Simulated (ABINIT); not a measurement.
# AlP (F-43m) in ABINIT: further runs

The runs below take AlP through single point, with PBE, PBE0.

Everything below comes from runs of ABINIT 10.8.3 (patched build). Logs are shortened: lines on timing, memory, paths and dates and some standing lists are left out, and cuts for length are marked. The log counts tension as positive stress, the text compression.

**What was measured.**

From a printed reference work, data compilation, for a bulk crystal of AlP at 4.2 K: band gap 2.505 eV (indirect).

The runs below are set against these values where they give the same quantity.

## 1. The structure

The structure is cubic, space group F-43m (No. 216). Conventional cell: a = 5.451 Å, b = 5.451 Å, c = 5.451 Å, α = 90.00°, β = 90.00°, γ = 90.00°. Around P (site symmetry -43m) lie 4 Al at 2.36 Å. Al (site symmetry -43m) is surrounded by 4 P at 2.36 Å.

## 2. Single point, PBE

run.abi reads:

```
# Pseudopotentials
pp_dirpath "./"
pseudos "15_P_5_1.8_1.9_pbe_n_v1.0.psp8, 13_Al_3_1.9_1.9_pbe_n_v1.0.psp8"

# Structure
acell 3.8544390642 3.8544390642 3.8544390642 Angstrom
rprim
     0.0000000000     0.7071067812     0.7071067812
     0.7071067812     0.0000000000     0.7071067812
     0.7071067812     0.7071067812     0.0000000000
ntypat 2
znucl 15 13
natom 2
typat 1 2
xred
     0.7500000000     0.7500000000     0.7500000000
     0.0000000000     0.0000000000     0.0000000000

# Plane-wave basis
ecut 14.0

# k points
kptopt 1
ngkpt 6 6 6
nshiftk 1
shiftk 0.0 0.0 0.0

# Exchange and correlation
ixc 11

# Bands and occupations
nband 6
occopt 1

# SCF cycle
nstep 100
tolvrs 1.0e-10
diemac 6.0

# Output
iomode 3
prtwf 0
prteig 0
prtebands 0
enunit 2
prtden 1
prtvha 1
prtvclmb 1
prtpot 1
prtelf 1
```

Potentials or basis: SPMS NC PBE v1.0.

Started as:

```console
> mpirun --bind-to none -np 8 abinit run.abi > log 2>&1
```

run.abo:

```text
.Version 10.8.3 of ABINIT
 Symmetries : space group F-4 3 m (#216); Bravais cF (face-center cubic)
================================================================================
 Values of the parameters that define the memory need of the present run
     intxc =       0    ionmov =       0      iscf =       7    lmnmax =       6
     lnmax =       6     mgfft =      27  mpssoang =       3    mqgrid =    3001
     natom =       2  nloc_mem =       1    nspden =       1   nspinor =       1
    nsppol =       1      nsym =      24    n1xccc =    2501    ntypat =       2
    occopt =       1   xclevel =       2
       mpw =         693          nfft =       19683          nkpt =          16
================================================================================
================================================================================

--------------------------------------------------------------------------------
------------- Echo of variables that govern the present computation ------------
--------------------------------------------------------------------------------
 -outvars: echo values of preprocessed input variables --------
            acell      7.2838342003E+00  7.2838342003E+00  7.2838342003E+00 Bohr
              amu      3.09737620E+01  2.69815390E+01
           diemac      6.00000000E+00
             ecut      1.40000000E+01 Hartree
           enunit           2
              ixc          11
         kptrlatt        6    0    0      0    6    0      0    0    6
          kptrlen      4.37030052E+01
            natom           2
            nband           6
            ngfft          27      27      27
             nkpt          16
            nstep         100
             nsym          24
           ntypat           2
        prtebands           0
           prteig           0
           prtelf           1
           prtpot           1
         prtvclmb           1
           prtvha           1
            prtwf           0
            rprim      0.0000000000E+00  7.0710678120E-01  7.0710678120E-01
                       7.0710678120E-01  0.0000000000E+00  7.0710678120E-01
                       7.0710678120E-01  7.0710678120E-01  0.0000000000E+00
          spgroup         216
           tolvrs      1.00000000E-10
            typat      1  2
           xangst      4.0882500000E+00  4.0882500000E+00  4.0882500000E+00
                       0.0000000000E+00  0.0000000000E+00  0.0000000000E+00
            xcart      7.7256728343E+00  7.7256728343E+00  7.7256728343E+00
                       0.0000000000E+00  0.0000000000E+00  0.0000000000E+00
             xred      7.5000000000E-01  7.5000000000E-01  7.5000000000E-01
                       0.0000000000E+00  0.0000000000E+00  0.0000000000E+00
            znucl       15.00000   13.00000

================================================================================

 chkinp: Checking input parameters for consistency.

================================================================================
== DATASET  1 ==================================================================

--- !DatasetInfo
iteration_state: {dtset: 1, }
dimensions: {natom: 2, nkpt: 16, mband: 6, nsppol: 1, nspinor: 1, nspden: 1, mpw: 693, }
cutoff_energies: {ecut:  14.0, pawecutdg:  -1.0, }
electrons: {nelect:   8.00000000E+00, charge:   0.00000000E+00, occopt:   1.00000000E+00, tsmear:   1.00000000E-02, }
meta: {optdriver: 0, ionmov: 0, optcell: 0, iscf: 7, paral_kgb: 0, }
...

 Exchange-correlation functional for the present dataset will be:
  GGA: Perdew-Burke-Ernzerhof functional - ixc=11
  J.P.Perdew, K.Burke, M.Ernzerhof, PRL 77, 3865 (1996)

 Real(R)+Recip(G) space primitive vectors, cartesian coordinates (Bohr,Bohr^-1):
 R(1)=  0.0000000  5.1504486  5.1504486  G(1)= -0.0970789  0.0970789  0.0970789
 R(2)=  5.1504486  0.0000000  5.1504486  G(2)=  0.0970789 -0.0970789  0.0970789
 R(3)=  5.1504486  5.1504486  0.0000000  G(3)=  0.0970789  0.0970789 -0.0970789
 Unit cell volume ucvol=  2.7325314E+02 bohr^3
 Angles (23,13,12)=  6.00000000E+01  6.00000000E+01  6.00000000E+01 degrees

 getcut: wavevector=  0.0000  0.0000  0.0000  ngfft=  27  27  27
         ecut(hartree)=     14.000   => boxcut(ratio)=   2.12239

--- Pseudopotential description ------------------------------------------------
- pspini: atom type   1  psp file is ./15_P_5_1.8_1.9_pbe_n_v1.0.psp8
    8   11    2    4       600   0.00000      pspcod,pspxc,lmax,lloc,mmax,r2well
    5.99000000000000    5.00000000000000    0.00000000000000   rchrg,fchrg,qchrg
     nproj     2     2     2
     extension_switch     1

- pspini: atom type   2  psp file is ./13_Al_3_1.9_1.9_pbe_n_v1.0.psp8
    8   11    2    4       600   0.00000      pspcod,pspxc,lmax,lloc,mmax,r2well
    5.99000000000000    5.00000000000000    0.00000000000000   rchrg,fchrg,qchrg
     nproj     2     2     2
     extension_switch     1

   1.54313694E+02                                ecore*ucvol(ha*bohr**3)
--------------------------------------------------------------------------------

================================================================================

--- !BeginCycle
iteration_state: {dtset: 1, }
solver: {iscf: 7, nstep: 100, nline: 4, wfoptalg: 0, }
tolerances: {tolvrs: 1.00E-10, }
...

     iter   Etot(hartree)      deltaE(h)  residm     vres2
 ETOT  1  -9.2655332615321    -9.266E+00 2.128E-02 2.482E+01
 ETOT  2  -9.2786829232066    -1.315E-02 2.126E-03 3.133E+00
 ETOT  3  -9.2800872626331    -1.404E-03 5.277E-04 5.750E-03
 ETOT  4  -9.2800888177569    -1.555E-06 1.827E-04 4.673E-04
 ETOT  5  -9.2800888997720    -8.202E-08 1.055E-04 1.499E-05
 ETOT  6  -9.2800889016779    -1.906E-09 3.061E-05 3.862E-08
 ETOT  7  -9.2800889016844    -6.507E-12 3.600E-05 5.134E-10
 ETOT  8  -9.2800889016844    -3.197E-14 7.028E-06 1.094E-11

 At SCF step    8       vres2   =  1.09E-11 < tolvrs=  1.00E-10 =>converged.

 Compute ELF
--------------------------------------------------------------------------------

 Compute kinetic energy density

 Compute gradient of the electron density
 Electron Localization Function (ELF) [min:0;max:1]
)     Maximum=    9.4012E-01  at reduced coord.    0.8519    0.8519    0.8889
)     Minimum=    9.5750E-08  at reduced coord.    0.0000    0.0000    0.0000
   Integrated=    1.1296E+02

--------------------------------------------------------------------------------
 End of ELF section

 Cartesian components of stress tensor (hartree/bohr^3)
  sigma(1 1)= -8.35651533E-05  sigma(3 2)=  0.00000000E+00
  sigma(2 2)= -8.35651533E-05  sigma(3 1)=  0.00000000E+00
  sigma(3 3)= -8.35651533E-05  sigma(2 1)=  0.00000000E+00

--- !ResultsGS
iteration_state: {dtset: 1, }
comment   : Summary of ground state results
lattice_vectors:
- [  0.0000000,   5.1504486,   5.1504486, ]
- [  5.1504486,   0.0000000,   5.1504486, ]
- [  5.1504486,   5.1504486,   0.0000000, ]
lattice_lengths: [   7.28383,    7.28383,    7.28383, ]
lattice_angles: [ 60.000,  60.000,  60.000, ] # degrees, (23, 13, 12)
lattice_volume:   2.7325314E+02
convergence: {deltae: -3.197E-14, res2:  1.094E-11, residm:  7.028E-06, diffor: null, }
etotal    :  -9.28008890E+00
entropy   :   0.00000000E+00
fermie    :   1.16332639E-01
cartesian_stress_tensor: # hartree/bohr^3
- [ -8.35651533E-05,   0.00000000E+00,   0.00000000E+00, ]
- [  0.00000000E+00,  -8.35651533E-05,   0.00000000E+00, ]
- [  0.00000000E+00,   0.00000000E+00,  -8.35651533E-05, ]
pressure_GPa:   2.4586E+00
xred      :
- [  7.5000E-01,   7.5000E-01,   7.5000E-01,  P]
- [  0.0000E+00,   0.0000E+00,   0.0000E+00, Al]
cartesian_forces: # hartree/bohr
- [  6.53497747E-30,   6.53497747E-30,  -1.96049324E-29, ]
- [ -6.53497747E-30,  -6.53497747E-30,   1.96049324E-29, ]
force_length_stats: {min:   2.16740683E-29, max:   2.16740683E-29, mean:   2.16740683E-29, }
...

 Integrated electronic density in atomic spheres:
 ------------------------------------------------
 Atom  Sphere_radius  Integrated_density
    1        2.00000          2.84005215
    2        2.00000          0.88307395
================================================================================

 ----iterations are completed or convergence reached----

 Mean square residual over all n,k,spin=   13.195E-08; max=  70.278E-07
 reduced coordinates (array xred) for    2 atoms
       0.750000000000      0.750000000000      0.750000000000
       0.000000000000      0.000000000000      0.000000000000
 rms dE/dt=  9.5199E-29; max dE/dt=  1.3463E-28; dE/dt below (all hartree)
    1       0.000000000000      0.000000000000     -0.000000000000
    2       0.000000000000      0.000000000000      0.000000000000

 cartesian coordinates (angstrom) at end:
    1      4.08825000002700     4.08825000002700     4.08825000002700
    2      0.00000000000000     0.00000000000000     0.00000000000000

 cartesian forces (hartree/bohr) at end:
    1      0.00000000000000     0.00000000000000    -0.00000000000000
    2     -0.00000000000000    -0.00000000000000     0.00000000000000
 frms,max,avg= 1.2513529E-29 1.9604932E-29   0.000E+00  0.000E+00  0.000E+00 h/b

 cartesian forces (eV/Angstrom) at end:
    1      0.00000000000000     0.00000000000000    -0.00000000000000
    2     -0.00000000000000    -0.00000000000000     0.00000000000000
 frms,max,avg= 6.4347154E-28 1.0081262E-27   0.000E+00  0.000E+00  0.000E+00 e/A
 length scales=  7.283834200338  7.283834200338  7.283834200338 bohr
              =  3.854439064200  3.854439064200  3.854439064200 angstroms
 Fermi (or HOMO) energy (hartree) =   0.11633   Average Vxc (hartree)=  -0.33370
 Eigenvalues (hartree) for nkpt=  16  k points:
 kpt#   1, nband=  6, wtk=  0.00463, kpt=  0.0000  0.0000  0.0000 (reduced coord)
  -0.30769    0.11633    0.11633    0.11633    0.23872    0.28437
 prteigrs : prtvol=0 or 1, do not print more k-points.

 Fermi (or HOMO) energy (eV) =   3.16557   Average Vxc (eV)=  -9.08046
 Eigenvalues (   eV  ) for nkpt=  16  k points:
 kpt#   1, nband=  6, wtk=  0.00463, kpt=  0.0000  0.0000  0.0000 (reduced coord)
  -8.37255    3.16557    3.16557    3.16557    6.49598    7.73811
 prteigrs : prtvol=0 or 1, do not print more k-points.

--- !EnergyTerms
iteration_state     : {dtset: 1, }
comment             : Components of total free energy in Hartree
kinetic             :  3.40607267218129E+00
hartree             :  9.20023523205827E-01
xc                  : -3.14651268566023E+00
Ewald energy        : -8.73435525359479E+00
psp_core            :  5.64727985657030E-01
local_psp           : -3.57749793476854E+00
non_local_psp       :  1.28745279129504E+00
total_energy        : -9.28008890168439E+00
total_energy_eV     : -2.52524083500776E+02
band_energy         : -3.79868080062939E-01
...

 Cartesian components of stress tensor (hartree/bohr^3)
  sigma(1 1)= -8.35651533E-05  sigma(3 2)=  0.00000000E+00
  sigma(2 2)= -8.35651533E-05  sigma(3 1)=  0.00000000E+00
  sigma(3 3)= -8.35651533E-05  sigma(2 1)=  0.00000000E+00

-Cartesian components of stress tensor (GPa)         [Pressure=  2.4586E+00 GPa]
- sigma(1 1)= -2.45857169E+00  sigma(3 2)=  0.00000000E+00
- sigma(2 2)= -2.45857169E+00  sigma(3 1)=  0.00000000E+00
- sigma(3 3)= -2.45857169E+00  sigma(2 1)=  0.00000000E+00

== END DATASET(S) ==============================================================
================================================================================

 -outvars: echo values of variables after computation  --------
            acell      7.2838342003E+00  7.2838342003E+00  7.2838342003E+00 Bohr
           etotal     -9.2800889017E+00
            fcart      6.5349774728E-30  6.5349774728E-30 -1.9604932418E-29
                      -6.5349774728E-30 -6.5349774728E-30  1.9604932418E-29
            rprim      0.0000000000E+00  7.0710678120E-01  7.0710678120E-01
                       7.0710678120E-01  0.0000000000E+00  7.0710678120E-01
                       7.0710678120E-01  7.0710678120E-01  0.0000000000E+00
           strten     -8.3565153262E-05 -8.3565153262E-05 -8.3565153262E-05
                       0.0000000000E+00  0.0000000000E+00  0.0000000000E+00
           xangst      4.0882500000E+00  4.0882500000E+00  4.0882500000E+00
                       0.0000000000E+00  0.0000000000E+00  0.0000000000E+00
             xred      7.5000000000E-01  7.5000000000E-01  7.5000000000E-01
                       0.0000000000E+00  0.0000000000E+00  0.0000000000E+00
 Calculation completed.
```

Run time: 0.96 s. Hardware: 8 MPI ranks of Arm Neoverse V2, shared host; peak memory 0.48 GiB.

What came out:

| Property | Result |
| --- | --- |
| Free energy | -252.5241 eV |
| Pressure | 2.5 GPa |
| Band gap on the k mesh | 1.57 eV, indirect (least direct gap 3.33 eV) |
| Valence electrons inside the program's atomic spheres | P 2.84; Al 0.88 |

## 3. Single point, PBE0

run.abi: that of step 2 with these lines changed.

```diff
@@ -28,3 +28,3 @@
 # Exchange and correlation
-ixc 11
+ixc 41
 
@@ -35,5 +35,5 @@
 # SCF cycle
-nstep 100
-tolvrs 1.0e-10
+nstep 60
 diemac 6.0
+toldfe 1.0e-7
```

Potentials or basis: SPMS NC PBE v1.0.

Started as:

```console
> mpirun --bind-to none -np 8 abinit run.abi > log 2>&1
```

run.abo:

```text
.Version 10.8.3 of ABINIT
 Symmetries : space group F-4 3 m (#216); Bravais cF (face-center cubic)
================================================================================
 Values of the parameters that define the memory need of the present run
     intxc =       0    ionmov =       0      iscf =       7    lmnmax =       6
     lnmax =       6     mgfft =      27  mpssoang =       3    mqgrid =    3001
     natom =       2  nloc_mem =       1    nspden =       1   nspinor =       1
    nsppol =       1      nsym =      24    n1xccc =    2501    ntypat =       2
    occopt =       1   xclevel =       2
       mpw =         701          nfft =       19683          nkpt =          16
================================================================================
================================================================================

--------------------------------------------------------------------------------
------------- Echo of variables that govern the present computation ------------
--------------------------------------------------------------------------------
 -outvars: echo values of preprocessed input variables --------
            acell      7.2838342003E+00  7.2838342003E+00  7.2838342003E+00 Bohr
              amu      3.09737620E+01  2.69815390E+01
           diemac      6.00000000E+00
             ecut      1.40000000E+01 Hartree
           enunit           2
              ixc          41
                       outvar_i_n : Printing only first  50 k-points.
         kptrlatt        6    0    0      0    6    0      0    0    6
[... 203 lines left out ...]
Ewald energy        : -8.73435525359479E+00
psp_core            :  5.64727985657030E-01
local_psp           : -3.57597490332840E+00
non_local_psp+x     :  7.22107284228038E-01
total_energy        : -9.28658671222047E+00
...

--- !EnergyTermsDC
iteration_state     : {dtset: 1, }
comment             : '"Double-counting" decomposition of free energy'
band_energy         : -7.72864066725946E-01
Ewald energy        : -8.73435525359479E+00
psp_core            :  5.64727985657030E-01
xc_dc               : -3.44476126930478E-01
total_energy_dc     : -9.28696746159419E+00
...

 Cartesian components of stress tensor (hartree/bohr^3)
  sigma(1 1)= -3.54539603E-05  sigma(3 2)=  0.00000000E+00
  sigma(2 2)= -3.54539603E-05  sigma(3 1)=  0.00000000E+00
  sigma(3 3)= -3.54539603E-05  sigma(2 1)=  0.00000000E+00

-Cartesian components of stress tensor (GPa)         [Pressure=  1.0431E+00 GPa]
- sigma(1 1)= -1.04309152E+00  sigma(3 2)=  0.00000000E+00
- sigma(2 2)= -1.04309152E+00  sigma(3 1)=  0.00000000E+00
- sigma(3 3)= -1.04309152E+00  sigma(2 1)=  0.00000000E+00

== END DATASET(S) ==============================================================
================================================================================

 -outvars: echo values of variables after computation  --------
            acell      7.2838342003E+00  7.2838342003E+00  7.2838342003E+00 Bohr
           etotal     -9.2865867122E+00
            fcart     -4.1823855826E-28 -4.1823855826E-28  1.2547156748E-27
                       4.1823855826E-28  4.1823855826E-28 -1.2547156748E-27
            rprim      0.0000000000E+00  7.0710678120E-01  7.0710678120E-01
                       7.0710678120E-01  0.0000000000E+00  7.0710678120E-01
                       7.0710678120E-01  7.0710678120E-01  0.0000000000E+00
           strten     -3.5453960285E-05 -3.5453960285E-05 -3.5453960285E-05
                       0.0000000000E+00  0.0000000000E+00  0.0000000000E+00
           xangst      4.0882500000E+00  4.0882500000E+00  4.0882500000E+00
                       0.0000000000E+00  0.0000000000E+00  0.0000000000E+00
             xred      7.5000000000E-01  7.5000000000E-01  7.5000000000E-01
                       0.0000000000E+00  0.0000000000E+00  0.0000000000E+00
 Calculation completed.
```

Run time: 4.5 min. Hardware: 8 MPI ranks of Arm Neoverse V2, shared host; peak memory 0.56 GiB.

Results:

| Quantity | Value |
| --- | --- |
| Free energy | -252.7009 eV |
| Pressure | 1.0 GPa |
| Band gap on the k mesh | 2.94 eV, indirect (least direct gap 4.96 eV) |
| Valence electrons inside the program's atomic spheres | P 2.84; Al 0.87 |

Caveat: the potentials were made for another functional, which shifts forces and pressure.

## 4. Comparison with measurements

Step 2. Measured gap of AlP: 2.505 eV (indirect; 4.2 K; a printed reference work, data compilation). This calculation gives 1.57 eV (-0.94 eV). The value is that of PBE on a finite k mesh, which can miss the band edges, without temperature or zero-point motion. Semilocal functionals fall short of measured gaps as a rule.

Step 3. Against the measured gap of AlP, 2.505 eV (indirect; 4.2 K; a printed reference work, data compilation), the calculated 2.94 eV is off by +0.44 eV. The value is that of PBE0 on a finite k mesh, which can miss the band edges, without temperature or zero-point motion.
